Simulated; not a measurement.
## A run on Ga$_{2}$Se$_{3}$ that went wrong

The input below was meant for crystalline Ga$_{2}$Se$_{3}$, with PBE, plane waves and PAW.

```yaml
crystal:
  lattice:
    - [3.33, -5.825, 0.0]
    - [3.33, 5.825, 0.0]
    - [-2.07131, 0.0, 6.32971]
  atoms:
    - { symbol: Ga, position: [1.0651, 2.9917, 6.3088] }
    - { symbol: Ga, position: [2.1007, -2.9917, 3.144] }
    - { symbol: Ga, position: [3.33, -0.9297, 0.0] }
    - { symbol: Ga, position: [2.2943, 0.9297, 3.1649] }
    - { symbol: Se, position: [2.168, -2.9964, 0.6792] }
    - { symbol: Se, position: [1.1324, 2.9964, 3.844] }
    - { symbol: Se, position: [1.9813, 0.953, 0.7064] }
    - { symbol: Se, position: [0.9456, -0.953, 3.8713] }
    - { symbol: Se, position: [5.5029, -0.9238, 0.8659] }
    - { symbol: Se, position: [4.4672, 0.9238, 4.0308] }
basis:
  ecutwfc: 420
kpoints:
  mp_grid: { grid: [4, 4, 4] }
hamiltonian:
  xc: pbe
scf:
  occupations: { method: gaussian, width: 0.1 }
  max_iter: 100
output:
  forces: true
  stress: true
  eigenvalues: true
```

Command:

```bash
dft run input.yaml --threads 2 --pin off --max-ram 5120MiB --backend cpu --events-out ev --progress --plain --runs-dir out
```

The program printed (HF is the Harris–Foulkes energy, dr2 the density residual in eV):

```text
Pseudopotential: Ga, paw, valence charge 13, recommended cutoff 420 eV (normal)
Pseudopotential: Se, paw, valence charge 16, recommended cutoff 420 eV (normal)
Crystal: 10 atoms, lattice volume = 245.558 Å³
Basis set: ecut = 420 eV, 4803 PW (Γ), exchange–correlation on 90×90×90 points (8 copies of the dense FFT grid, shifted against one another)
Bands: 89, of which v1, the nominal top of the filled ones, is band 74 counted from 1 (73 counted from 0)
Symmetry: 1 space group operations
Space group: P1 (ITA 1), of the structure as read, at distance tolerance 6.3e-5 Å
k-points: 36 of 64 (time reversal used)
Initial density: superposition of atomic densities, corrected by the library's trained network
SCF iter   1: HF=-48949.105727 eV  Δρ=1.46e0  dr2=1.27e4
SCF iter   2: HF=-55729.226205 eV  Δρ=3.16e0  dr2=4.59e4  recentre
SCF iter   3: HF=-47921.271700 eV  Δρ=4.98e-1  dr2=1.09e3
SCF iter   4: HF=-47567.083601 eV  Δρ=2.48e-1  dr2=1.60e2
   ...
automatic band count: iteration 5 solves 86 bands in place of 89: the levels show a gap, and the empty bands left out lie too high to hold charge; the band table lists the bands solved (type scf.n_extra_bands for more)
automatic band count: iteration 6 solves 89 bands in place of 86: the levels no longer show a gap clear of their residuals, so the SCF keeps every band
SCF iter  14: HF=-47503.309234 eV  Δρ=2.90e-5  dr2=1.86e-6
SCF iter  15: HF=-47503.309237 eV  Δρ=1.17e-5  dr2=3.68e-7
SCF iter  16: F=-47503.309237 eV  HF=-47503.309237 eV  Δρ=4.16e-6  dr2=4.24e-8
SCF 1 converged in 16 iterations: F = -47503.309237 eV  dr2 = 4.24e-8
SCF converged after 16 iterations
Free energy (F): -47503.309237 eV
E sigma→0 (E₀):  -47503.302862 eV
Entropy (-TS):   -0.012750 eV (-1.275 meV/atom)
Fermi energy:    8.538791 eV
--- Forces (eV/Å), atoms counted from 1 ---
  atom   1  Ga   -84.48571747    21.51025103   166.85672544
  atom   2  Ga    60.83182705    18.84439239  -145.21195624
  atom   3  Ga    65.39375378    10.93686342    73.19510045
  atom   4  Ga   -44.17469001   -25.98328082    60.49260714
  atom   5  Se   371.90479558  -260.04708009  -362.53728438
  atom   6  Se   -42.69018242  -168.70550221   503.08428984
  atom   7  Se  -342.89360180   342.69013495  -386.49338355
  atom   8  Se   -40.88671972   164.60445292   132.67717537
  atom   9  Se    68.91231544   -18.23715640   -57.27147033
  atom  10  Se   -11.91158583   -85.61284766    15.20868082
--- Stress (GPa, compression-positive) ---
      349.382657    -278.864322    -172.849120
     -278.864330     497.844865     -31.054337
     -172.849059     -31.054382     768.836228
  P = ⅓ Tr σ = 538.6879 GPa (5386.879 kbar)
```

**Question.** The run converged, but its numbers aren't those of the intended crystal and state. Why?

**Answer.** The fault is Cartesian positions typed as fractional ones. The positions, taken modulo the cell, no longer form the crystal. The cure is fractional positions.

Mended input, as a difference (which also takes the mesh and smearing and iteration limit of the reference run):

```diff
 crystal:
   atoms:
-    - { symbol: Ga, position: [1.0651, 2.9917, 6.3088] }
-    - { symbol: Ga, position: [2.1007, -2.9917, 3.144] }
-    - { symbol: Ga, position: [3.33, -0.9297, 0.0] }
-    - { symbol: Ga, position: [2.2943, 0.9297, 3.1649] }
-    - { symbol: Se, position: [2.168, -2.9964, 0.6792] }
-    - { symbol: Se, position: [1.1324, 2.9964, 3.844] }
-    - { symbol: Se, position: [1.9813, 0.953, 0.7064] }
-    - { symbol: Se, position: [0.9456, -0.953, 3.8713] }
-    - { symbol: Se, position: [5.5029, -0.9238, 0.8659] }
-    - { symbol: Se, position: [4.4672, 0.9238, 4.0308] }
+    - { symbol: Ga, position: [0.2131, 0.7267, 0.9967] }
+    - { symbol: Ga, position: [0.7267, 0.2131, 0.4967] }
+    - { symbol: Ga, position: [0.5798, 0.4202, 0.0] }
+    - { symbol: Ga, position: [0.4202, 0.5798, 0.5] }
+    - { symbol: Se, position: [0.6161, 0.1017, 0.1073] }
+    - { symbol: Se, position: [0.1017, 0.6161, 0.6073] }
+    - { symbol: Se, position: [0.2504, 0.414, 0.1116] }
+    - { symbol: Se, position: [0.414, 0.2504, 0.6116] }
+    - { symbol: Se, position: [0.9481, 0.7895, 0.1368] }
+    - { symbol: Se, position: [0.7895, 0.9481, 0.6368] }
 kpoints:
-  mp_grid: { grid: [4, 4, 4] }
+  mp_grid: { grid: [6, 6, 4] }
 scf:
-  occupations: { method: gaussian, width: 0.1 }
-  max_iter: 100
+  occupations: { method: gaussian, width: 0.02 }
```

The mended run converges, with a pressure of 3.04 GPa, a largest force of 0.484 eV/Å, a gap on the mesh of 1.20 eV. The faulty run's energy lay 44.90 eV per atom higher.

The mended run took 96 s on 2 threads of Intel(R) Xeon(R) Processor @ 2.50GHz (Skylake/Cascade Lake) (shared host), peak memory 1 GiB.